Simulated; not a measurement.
# Be on a Ga site in GaP

Level of theory: PBEsol, collinear spin where a state has unpaired electrons to hold, scalar-relativistic; plane waves to 420 eV (PAW set soft_2), k-mesh 2×2×2 shifted by half a step.

The relaxed host crystal (Kohn–Sham gap 1.45 eV over the whole zone):

```yaml
crystal:
  lattice:
    - [0.00000, 2.71922, 2.71922]
    - [2.71922, 0.00000, 2.71922]
    - [2.71922, 2.71922, 0.00000]
  atoms:
    - { symbol: Ga, position: [0.00000, 0.00000, 0.00000] }
    - { symbol: P, position: [0.25000, 0.25000, 0.25000] }
```

Supercell of 32 atoms, rows of the matrix [[-1,3,-1],[3,-1,-1],[-1,-1,-1]] times the cell vectors; Be on a Ga site at (0.000, 0.000, 0.000) in fractions of the cell above. Atoms are relaxed at the host's cell; charged cells sit in a uniform background.

The defect was relaxed in the charges 0, -1. Distances from the Be atom (Å), by shell of the perfect crystal:

| shell | perfect crystal | state A | state B |
| --- | --- | --- | --- |
| 4 P | 2.35 | 2.21 | 2.20 |

| state | moment of the cell (μB) | moment on Be (μB) | gap of the cell on the mesh (eV) | carriers |
| --- | --- | --- | --- | --- |
| A | 1.00 | 0.02 | 0.00 | in a band of the host or near its edge |
| B | 0.00 | 0.00 | 2.12 | none in the bands |

On this mesh the host's own supercell has a gap of 2.18 eV.

Q: Which state has which charge?

A: A has charge 0; B has charge -1.

Q: What do these numbers say about the valence and the carriers?

A: At charge 0 a carrier lies in a band of the host or at its edge (levels aligned by the semicore states), so it isn't shown to be bound to the defect (semilocal functionals spread carriers too far and can miss a bound one), and no level is taken from that state.

Q: Where are the charge-transition levels, and which charge is stable?

A: No transition between neighbouring charges can be given. At the valence band top the charges 0 and -1 tie once band filling is counted. Lowest charge for a Fermi level at mid gap: -1, at the conduction band bottom: -1 (among the charges 0, -1). With the Fermi level at the valence band top the state -1 costs 0.87 eV, and 0.14 eV with the Fermi level at mid gap, which lies 0.73 eV above the valence band top; atoms are taken from and to the elements' standard states.

No formation energy is given for the neutral state, since the neutral cell holds a carrier in a band.

Relaxed cell at charge -1:

```
GaP Be_Ga charge -1
1.0
     5.4384   -5.4384    5.4384
    -5.4384    5.4384    5.4384
    -5.4384   -5.4384   -5.4384
Be Ga P
1 15 16
Direct
  0.2500 0.2500 0.5000
  0.4951 0.2500 0.2513
  0.7500 0.2500 0.0000
  0.0013 0.4951 0.5000
  0.2500 0.4951 0.2513
  0.0013 0.2500 0.7451
  0.7500 0.7500 0.5000
  0.4987 0.4987 0.9938
  0.7438 0.4987 0.7487
  0.0049 0.7562 0.2549
  0.4951 0.0013 0.5000
  0.2500 0.7500 0.0000
  0.7562 0.0049 0.2549
  0.4987 0.7438 0.7487
  0.0049 0.0049 0.0062
  0.2500 0.0013 0.7451
  0.2500 0.0163 0.5000
  0.5017 0.0010 0.2510
  0.7493 0.9983 0.9993
  0.0163 0.2500 0.5000
  0.2500 0.2500 0.2663
  0.0010 0.0010 0.7517
  0.7507 0.4990 0.5000
  0.4990 0.2500 0.0007
  0.7507 0.2500 0.7490
  0.0010 0.5017 0.2510
  0.4990 0.7507 0.5000
  0.2500 0.4990 0.0007
  0.7493 0.7493 0.2483
  0.4837 0.4837 0.7337
  0.9983 0.7493 0.9993
  0.2500 0.7507 0.7490
```

Caveats: semilocal functionals make gaps too small, which shifts levels too; small supercell, so energies and levels can be off by tenths of an eV; the atoms kept the symmetry of the start, so a distorted state could lie lower; the program doubts the potential alignment, as is usual in cells this small.

Timing: 6 of the runs behind this took 1.3 to 41 s of wall time each (median 4.9 s), on 8 threads of Arm Neoverse V2. Among them: PBEsol cell relaxation (2 atoms), 1.8 s; PBEsol single point (32 atoms), 4.2 s; PBEsol phonon run, 5.6 s; PBEsol relaxation (2 runs, 32 atoms), 12 to 41 s each. Launch command: `dft run input.yaml --threads 8 --pin off --max-ram 16384MiB --backend cpu --events-out ev --progress --plain --runs-dir out`. Each time covers all that its run computed. The machines were shared with other jobs. The program was a development build.
